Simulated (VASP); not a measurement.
# NiH (Fm-3m) in VASP: settings compared

Aim: see how the results for NiH move with the level of theory and the settings. Levels: LDA, r2SCAN. Tasks: density of states, electric field gradients.

Program: VASP 6.6.1. These are calculated values, not measurements. Logs are shortened: lines on timing, memory, paths and dates and some standing lists are left out, and cuts for length are marked.

### Step 1. The structure

Symmetry: Fm-3m, No. 225, cubic system. Conventional cell: a = 3.677 Å, b = 3.677 Å, c = 3.677 Å, α = 90.00°, β = 90.00°, γ = 90.00°. Ni (site symmetry m-3m) is surrounded by 6 H at 1.84 Å. H (site symmetry m-3m) is surrounded by 6 Ni at 1.84 Å.

The cell comes from a database or a generator and needn't be the stable form of this composition.

### Step 2. Density of states, LDA

POSCAR reads:

```
NiH
1.0
    0.0000000000      1.8386712457      1.8386712457
    1.8386712457      0.0000000000      1.8386712457
    1.8386712457      1.8386712457      0.0000000000
Ni H
1 1
Direct
    0.0000000000      0.0000000000      0.0000000000
    0.5000000000      0.5000000000      0.5000000000
```

INCAR.step1 reads:

```
SYSTEM = NiH
  PREC = Accurate
  ENCUT = 520
  EDIFF = 1E-6
  ISMEAR = -1
  SIGMA = 0.05
  LREAL = .False.
  LASPH = .True.
  NELM = 100
  ALGO = Fast
  ISIF = 2
  LWAVE = .False.
  LCHARG = .True.
  LMAXMIX = 4
  GGA = CA
  NBANDS = 12
```

KPOINTS.step1 reads:

```
regular mesh
0
Gamma
  15 15 15
  0 0 0
```

INCAR.step2 reads:

```
SYSTEM = NiH
  PREC = Accurate
  ENCUT = 520
  EDIFF = 1E-6
  ISMEAR = -5
  SIGMA = 0.05
  LREAL = .False.
  LASPH = .True.
  NELM = 100
  ALGO = Fast
  ISIF = 2
  LWAVE = .False.
  LCHARG = .False.
  LMAXMIX = 4
  GGA = CA
  LORBIT = 10
  NEDOS = 2001
  ICHARG = 11
```

KPOINTS.step2 reads:

```
regular mesh
0
Gamma
  23 23 23
  0 0 0
```

Potentials or basis: VASP PAW LDA potentials, release 64 (Ni, H).

Started as:

```
$ cat potpaw_LDA.64/Ni/POTCAR potpaw_LDA.64/H/POTCAR > POTCAR
$ cp INCAR.step1 INCAR
$ cp KPOINTS.step1 KPOINTS
$ mpirun -np 1 vasp_std > vasp.out
$ cp INCAR.step2 INCAR
$ cp KPOINTS.step2 KPOINTS
$ mpirun -np 1 vasp_std > vasp.out
```

OUTCAR:

```text
SYSTEM = NiH
   PREC = Accurate
   ENCUT = 520
   EDIFF = 1E-6
   ISMEAR = -5
   LREAL = .False.
   LASPH = .True.
   NELM = 100
   ISIF = 2
   GGA = CA
   LORBIT = 10
   ICHARG = 11

 ion  position               nearest neighbor table
   1  0.000  0.000  0.000-   2 1.84   2 1.84   2 1.84   2 1.84   2 1.84   2 1.84
   2  0.500  0.500  0.500-   1 1.84   1 1.84   1 1.84   1 1.84   1 1.84   1 1.84

  LATTYP: Found a face centered cubic cell.
 ALAT       =     3.6773424914

  Lattice vectors:

 A1 = (   0.0000000000,   1.8386712457,   1.8386712457)
 A2 = (   1.8386712457,   0.0000000000,   1.8386712457)
 A3 = (   1.8386712457,   1.8386712457,   0.0000000000)

Analysis of symmetry for initial positions (statically):
=====================================================================
 Subroutine PRICEL returns:
 Original cell was already a primitive cell.

 Routine SETGRP: Setting up the symmetry group for a
 face centered cubic supercell.

 Subroutine GETGRP returns: Found 48 space group operations
 (whereof 48 operations were pure point group operations)
 out of a pool of 48 trial point group operations.

The static configuration has the point symmetry O_h .

Analysis of symmetry for dynamics (positions and initial velocities):
=====================================================================
 Subroutine PRICEL returns:
 Original cell was already a primitive cell.

 Routine SETGRP: Setting up the symmetry group for a
 face centered cubic supercell.

 Subroutine GETGRP returns: Found 48 space group operations
 (whereof 48 operations were pure point group operations)
 out of a pool of 48 trial point group operations.

The dynamic configuration has the point symmetry O_h .

 Subroutine INISYM returns: Found 48 space group operations
 (whereof 48 operations are pure point group operations),
 and found     1 'primitive' translations

----------------------------------------------------------------------------------------

                                     Primitive cell

  volume of cell :      12.4320

  direct lattice vectors                    reciprocal lattice vectors
     0.000000000  1.838671246  1.838671246    -0.271935508  0.271935508  0.271935508
     1.838671246  0.000000000  1.838671246     0.271935508 -0.271935508  0.271935508
     1.838671246  1.838671246  0.000000000     0.271935508  0.271935508 -0.271935508

  length of vectors
     2.600273812  2.600273812  2.600273812     0.471006117  0.471006117  0.471006117

  position of ions in fractional coordinates (direct lattice)
[... 97 lines left out ...]
   EFERMI_NEDOS =   21; number of points for ismear=-14 and -15
   IALGO  =     68    algorithm
   IMIX   =      4    mixing-type and parameters
     AMIX     =   0.40;   BMIX     =  1.00
     AMIX_MAG =   1.60;   BMIX_MAG =  1.00
  volume/ion in A,a.u.               =       6.22        41.95
  Fermi-wavevector in a.u.,A,eV,Ry     =   1.571659  2.970005 33.607912  2.470112
  Thomas-Fermi vector in A             =   2.673210
   LORBIT       =     10    0 simple, 1 ext, 2 COOP (PROOUT), +10 PAW based schemes
   GGA     = CA    functional components
   LHFCALC =     F    Hartree Fock is set to
   AEXX    =    0.0000 exact exchange contribution
   IVDW    =     0    specifies the selected vdW correction
   LEPSILON=     F    determine dielectric tensor
   LRPA    =     F    only Hartree local field effects (RPA)
 non-spin polarized calculation
 RMM-DIIS sequential band-by-band and
 Fermi weights with tetrahedron method with Bloechl corrections
  energy-cutoff  :      520.00
  volume of cell :       12.43
 maximum number of plane-waves:       343

 number of electron      11.0000008 magnetization

 Free energy of the ion-electron system (eV)
  ---------------------------------------------------
  ext. energy  EPLUGINS =         0.00000000
  ---------------------------------------------------
  free energy    TOTEN  =       -10.38674230 eV

  energy without entropy =      -10.38674230  energy(sigma->0) =      -10.38674230

 E-fermi :   9.3073     XC(G=0): -13.6440

 val. band max:        9.3045376842   @ k =  -0.1739   0.3043   0.1304
 cond. band min:       9.3154863671   @ k =  -0.4348   0.1739   0.0435
 fundamental gap:      0.0109486829
 Fermi energy:         9.3073450800

 k-point     1 :       0.0000    0.0000    0.0000
  band No.  band energies     occupation
      1      -3.1527      2.00000
      2       7.1959      2.00000
      3       7.1959      2.00000
      4       7.1959      2.00000
      5       8.0446      2.00000
      6       8.0446      2.00000
      7      24.5154      0.00000
      8      30.6320      0.00000
      9      30.6435      0.00000
[... 265 lines left out ...]
 k-point    24 :      -0.4783    0.0435    0.0000
  band No.  band energies     occupation
      1       2.9065      2.00000
      2       4.3657      2.00000
      3       6.9452      2.00000
      4       6.9659      2.00000
      5       8.7824      2.00000
      6       8.8279      2.00000
      7      13.1320      0.00000
      8      22.1549      0.00000
      9      29.1534      0.00000

 [... further k-points ...]

------------------------ aborting loop because EDIFF is reached ----------------------------------------

  FORCE on cell =-STRESS in cart. coord.  units (eV):
  Direction    XX          YY          ZZ          XY          YZ          ZX
  --------------------------------------------------------------------------------------
  -------------------------------------------------------------------------------------
  Total       -0.6253063     -0.6253063     -0.6253063      0.0000000      0.0000000      0.0000000
  in kB      -80.5862806    -80.5862806    -80.5862806      0.0000000      0.0000000      0.0000000
  external PRESSURE =     -80.5862806 kB  Pullay stress =       0.0000000 kB

 VOLUME and BASIS-vectors are now :
 -----------------------------------------------------------------------------
  energy-cutoff  :      520.00
  volume of cell :       12.43
      direct lattice vectors                 reciprocal lattice vectors
     0.000000000  1.838671246  1.838671246    -0.271935508  0.271935508  0.271935508
     1.838671246  0.000000000  1.838671246     0.271935508 -0.271935508  0.271935508
     1.838671246  1.838671246  0.000000000     0.271935508  0.271935508 -0.271935508

 POSITION                                       TOTAL-FORCE (eV/Angst)
 -----------------------------------------------------------------------------------
      0.00000      0.00000      0.00000         0.000000     -0.000000     -0.000000
      1.83867      1.83867      1.83867        -0.000000      0.000000      0.000000
 -----------------------------------------------------------------------------------
    total drift:                                0.000000     -0.000000     -0.000000

  FREE ENERGIE OF THE ION-ELECTRON SYSTEM (eV)
  ---------------------------------------------------
  free  energy   TOTEN  =       -10.3867422989 eV

  energy  without entropy=      -10.3867422989  energy(sigma->0) =      -10.38674230

 total charge

# of ion       s       p       d       tot
------------------------------------------
    1        0.418   0.542   8.524   9.484
    2        0.484   0.038   0.000   0.522
--------------------------------------------------
tot          0.902   0.580   8.524  10.006
```

OUTCAR.step1:

```text
SYSTEM = NiH
   PREC = Accurate
   ENCUT = 520
   EDIFF = 1E-6
   ISMEAR = -1
   LREAL = .False.
[... 583 lines left out ...]
      0.00000      0.00000      0.00000         0.000000      0.000000      0.000000
      1.83867      1.83867      1.83867        -0.000000     -0.000000     -0.000000
 -----------------------------------------------------------------------------------
    total drift:                                0.000000     -0.000000     -0.000000

  FREE ENERGIE OF THE ION-ELECTRON SYSTEM (eV)
  ---------------------------------------------------
  free  energy   TOTEN  =       -10.3883110850 eV

  energy  without entropy=      -10.3814769678  energy(sigma->0) =      -10.38489403
```

It took 39 s on 1 thread of Intel Xeon Platinum 8259CL at 2.50GHz (Skylake/Cascade Lake), shared host; peak memory 0.16 GiB.

What came out:

```
Valence electrons inside the program's atomic spheres : Ni 9.48; H 0.52
```

States per cell in windows of 0.5 eV (zero at the Fermi level; states under -8 eV left out):
| from (eV) | total | Ni1_d | Ni1_p | Ni1_s | H2_s | H2_p | H2_d |
| --- | --- | --- | --- | --- | --- | --- | --- |
| -8.0 | 0.31 | 0.08 | 0.04 | 0.04 | 0.07 | 0.00 | 0.00 |
| -7.5 | 0.45 | 0.15 | 0.07 | 0.03 | 0.11 | 0.00 | 0.00 |
| -7.0 | 0.48 | 0.15 | 0.09 | 0.01 | 0.12 | 0.00 | 0.00 |
| -6.5 | 0.00 | 0.00 | 0.00 | 0.00 | 0.00 | 0.00 | 0.00 |
| -6.0 | 0.00 | 0.00 | 0.00 | 0.00 | 0.00 | 0.00 | 0.00 |
| -5.5 | 0.00 | 0.00 | 0.00 | 0.00 | 0.00 | 0.00 | 0.00 |
| -5.0 | 0.04 | 0.03 | 0.00 | 0.01 | 0.00 | 0.00 | 0.00 |
| -4.5 | 0.16 | 0.10 | 0.01 | 0.02 | 0.00 | 0.00 | 0.00 |
| -4.0 | 0.64 | 0.50 | 0.03 | 0.03 | 0.00 | 0.00 | 0.00 |
| -3.5 | 0.79 | 0.65 | 0.03 | 0.02 | 0.00 | 0.00 | 0.00 |
| -3.0 | 1.00 | 0.84 | 0.06 | 0.01 | 0.00 | 0.01 | 0.00 |
| -2.5 | 1.40 | 1.23 | 0.05 | 0.02 | 0.00 | 0.01 | 0.00 |
| -2.0 | 1.31 | 1.21 | 0.03 | 0.00 | 0.00 | 0.01 | 0.00 |
| -1.5 | 1.25 | 1.18 | 0.02 | 0.00 | 0.00 | 0.00 | 0.00 |
| -1.0 | 1.60 | 1.56 | 0.01 | 0.00 | 0.00 | 0.00 | 0.00 |
| -0.5 | 0.89 | 0.86 | 0.01 | 0.00 | 0.01 | 0.00 | 0.00 |
| 0.0 | 0.31 | 0.26 | 0.02 | 0.01 | 0.01 | 0.00 | 0.00 |
| 0.5 | 0.23 | 0.17 | 0.03 | 0.01 | 0.01 | 0.00 | 0.00 |
| 1.0 | 0.17 | 0.11 | 0.03 | 0.00 | 0.01 | 0.00 | 0.00 |
| 1.5 | 0.13 | 0.08 | 0.02 | 0.00 | 0.01 | 0.00 | 0.00 |
| 2.0 | 0.09 | 0.06 | 0.02 | 0.00 | 0.01 | 0.00 | 0.00 |
| 2.5 | 0.06 | 0.03 | 0.01 | 0.00 | 0.01 | 0.00 | 0.00 |
| 3.0 | 0.01 | 0.01 | 0.00 | 0.00 | 0.00 | 0.00 | 0.00 |
| 3.5 | 0.13 | 0.06 | 0.01 | 0.03 | 0.01 | 0.00 | 0.00 |
| 4.0 | 0.35 | 0.14 | 0.05 | 0.09 | 0.01 | 0.01 | 0.00 |
| 4.5 | 0.29 | 0.11 | 0.05 | 0.06 | 0.02 | 0.01 | 0.00 |
| 5.0 | 0.23 | 0.08 | 0.04 | 0.05 | 0.02 | 0.01 | 0.00 |
| 5.5 | 0.20 | 0.07 | 0.02 | 0.04 | 0.02 | 0.00 | 0.00 |
| 6.0 | 0.20 | 0.06 | 0.03 | 0.04 | 0.02 | 0.00 | 0.00 |
| 6.5 | 0.22 | 0.06 | 0.04 | 0.04 | 0.02 | 0.01 | 0.00 |
| 7.0 | 0.21 | 0.05 | 0.04 | 0.04 | 0.02 | 0.01 | 0.00 |
| 7.5 | 0.20 | 0.05 | 0.04 | 0.03 | 0.02 | 0.01 | 0.00 |

Caveat: tetrahedron occupations give inexact forces and stress in metals. Spin polarisation is off, so any magnetic state and its effect on volume and gap are missing.

### Step 3. Electric field gradients, LDA (volume scaled by 1.02, PAW files)

INCAR reads:

```
  PREC = Accurate
  ENCUT = 520
  EDIFF = 1E-8
  ISMEAR = -1
  SIGMA = 0.05
  LREAL = False
  LASPH = True
  NELM = 100
  ALGO = Normal
  ISIF = 2
  LWAVE = False
  LCHARG = False
  LEFG = True
  NBANDS = 12
```

KPOINTS reads:

```
regular mesh
0
Gamma
  15 15 15
```

POSCAR reads:

```
NiH
1.0
    0.0000000000      1.8508482313      1.8508482313
    1.8508482313      0.0000000000      1.8508482313
    1.8508482313      1.8508482313      0.0000000000
Ni H
1 1
Direct
    0.0000000000      0.0000000000      0.0000000000
    0.5000000000      0.5000000000      0.5000000000
```

Potentials or basis: VASP PAW LDA potentials, release 64 (Ni, H).

Started as:

```
$ cat potpaw_LDA.64/Ni/POTCAR potpaw_LDA.64/H/POTCAR > POTCAR
$ mpirun -np 1 vasp_std > vasp.out
```

OUTCAR:

```text
PREC = Accurate
   ENCUT = 520
   EDIFF = 1E-8
   ISMEAR = -1
   LREAL = False
   LASPH = True
   NELM = 100
   ISIF = 2

 ion  position               nearest neighbor table
   1  0.000  0.000  0.000-   2 1.85   2 1.85   2 1.85   2 1.85   2 1.85   2 1.85
   2  0.500  0.500  0.500-   1 1.85   1 1.85   1 1.85   1 1.85   1 1.85   1 1.85

  LATTYP: Found a face centered cubic cell.
 ALAT       =     3.7016964626

  Lattice vectors:

 A1 = (   0.0000000000,   1.8508482313,   1.8508482313)
 A2 = (   1.8508482313,   0.0000000000,   1.8508482313)
 A3 = (   1.8508482313,   1.8508482313,   0.0000000000)

Analysis of symmetry for initial positions (statically):
=====================================================================
 Subroutine PRICEL returns:
 Original cell was already a primitive cell.

 Routine SETGRP: Setting up the symmetry group for a
 face centered cubic supercell.

 Subroutine GETGRP returns: Found 48 space group operations
 (whereof 48 operations were pure point group operations)
[... 548 lines left out ...]
     0.000000000  1.850848231  1.850848231    -0.270146407  0.270146407  0.270146407
     1.850848231  0.000000000  1.850848231     0.270146407 -0.270146407  0.270146407
     1.850848231  1.850848231  0.000000000     0.270146407  0.270146407 -0.270146407

 POSITION                                       TOTAL-FORCE (eV/Angst)
 -----------------------------------------------------------------------------------
      0.00000      0.00000      0.00000         0.000000      0.000000      0.000000
      1.85085      1.85085      1.85085        -0.000000     -0.000000     -0.000000
 -----------------------------------------------------------------------------------
    total drift:                                0.000000     -0.000000     -0.000000

  FREE ENERGIE OF THE ION-ELECTRON SYSTEM (eV)
  ---------------------------------------------------
  free  energy   TOTEN  =       -10.3738061150 eV

  energy  without entropy=      -10.3668577708  energy(sigma->0) =      -10.37033194

 Electric field gradients (V/A^2)
---------------------------------------------------------------------
 ion       V_xx      V_yy      V_zz      V_xy      V_xz      V_yz
---------------------------------------------------------------------
   1      -0.000    -0.000     0.000     0.002     0.002     0.002
   2      -0.000    -0.000    -0.000    -0.000    -0.000    -0.000
---------------------------------------------------------------------

 Electric field gradients after diagonalization (V/A^2)
 (convention: |V_zz| > |V_xx| > |V_yy|)
----------------------------------------------------------------------
 ion       V_xx      V_yy      V_zz     asymmetry (V_yy - V_xx)/ V_zz
----------------------------------------------------------------------
   1      -0.002    -0.002     0.004       0.000
   2       0.000     0.000    -0.001       0.000
----------------------------------------------------------------------

           NMR quadrupolar parameters

 Cq : quadrupolar parameter    Cq=e*Q*V_zz/h
 eta: asymmetry parameters     (V_yy - V_xx)/ V_zz
 Q  : nuclear electric quadrupole moment in mb (millibarn)
----------------------------------------------------------------------
 ion       Cq(MHz)       eta       Q (mb)
----------------------------------------------------------------------
   1       0.000       0.000       1.000
   2      -0.000       0.000       1.000
----------------------------------------------------------------------
```

OSZICAR:

```text
N       E                     dE             d eps       ncg     rms          rms(c)
DAV:   1     0.327246531582E+02    0.32725E+02   -0.50023E+03  2992   0.115E+03
DAV:   2    -0.102082523403E+02   -0.42933E+02   -0.40111E+02  2992   0.188E+02
DAV:   3    -0.114328930447E+02   -0.12246E+01   -0.12174E+01  3308   0.368E+01
DAV:   4    -0.114424197513E+02   -0.95267E-02   -0.95246E-02  3308   0.290E+00
DAV:   5    -0.114426054642E+02   -0.18571E-03   -0.18571E-03  3428   0.395E-01    0.107E+01
DAV:   6    -0.108417201564E+02    0.60089E+00   -0.16119E+01  3428   0.550E+01    0.648E+00
DAV:   7    -0.103969291341E+02    0.44479E+00   -0.31989E+00  3452   0.244E+01    0.231E+00
DAV:   8    -0.103751881405E+02    0.21741E-01   -0.31748E-02  3840   0.130E+00    0.545E-01
DAV:   9    -0.103739257049E+02    0.12624E-02   -0.21210E-03  3800   0.333E-01    0.154E-01
DAV:  10    -0.103738088512E+02    0.11685E-03   -0.28223E-04  4152   0.117E-01    0.141E-02
DAV:  11    -0.103738064648E+02    0.23864E-05   -0.59567E-06  3188   0.206E-02    0.140E-02
DAV:  12    -0.103738061245E+02    0.34023E-06   -0.75665E-07  3644   0.959E-03    0.834E-04
DAV:  13    -0.103738061150E+02    0.94938E-08   -0.26101E-08  2332   0.206E-03
   1 F= -.10373806E+02 E0= -.10370332E+02  d E =-.694834E-02
```

stdout:

```text
POSCAR found type information on POSCAR NiH
 POSCAR found :  2 types and       2 ions
 scaLAPACK will be used
 LDA part: xc-table for (Slater(with rela. corr.)+CA(PZ))
 , standard interpolation
 POSCAR, INCAR and KPOINTS ok, starting setup
 FFT: planning ... GRIDC
 FFT: planning ... GRID_SOFT
 FFT: planning ... GRID
 WAVECAR not read
 entering main loop
ion   1

ion   2
```

It took 24 s on 1 thread of Intel Xeon Platinum 8259CL at 2.50GHz (Skylake/Cascade Lake), shared host; peak memory 0.13 GiB.

Results:

| Item | Value |
| --- | --- |
| Free energy | -10.3738 eV |
| Pressure | -11.4 GPa |
| Band gap on the k mesh | none (metal or under the smearing width) |

Electric field gradients, principal values (V/Å²):
| atom | Vxx | Vyy | Vzz |
| --- | --- | --- | --- |
| 1 Ni | -0.002 | -0.002 | 0.004 |
| 2 H | 0.000 | 0.000 | -0.001 |

(Continued in part 2 of 2.)
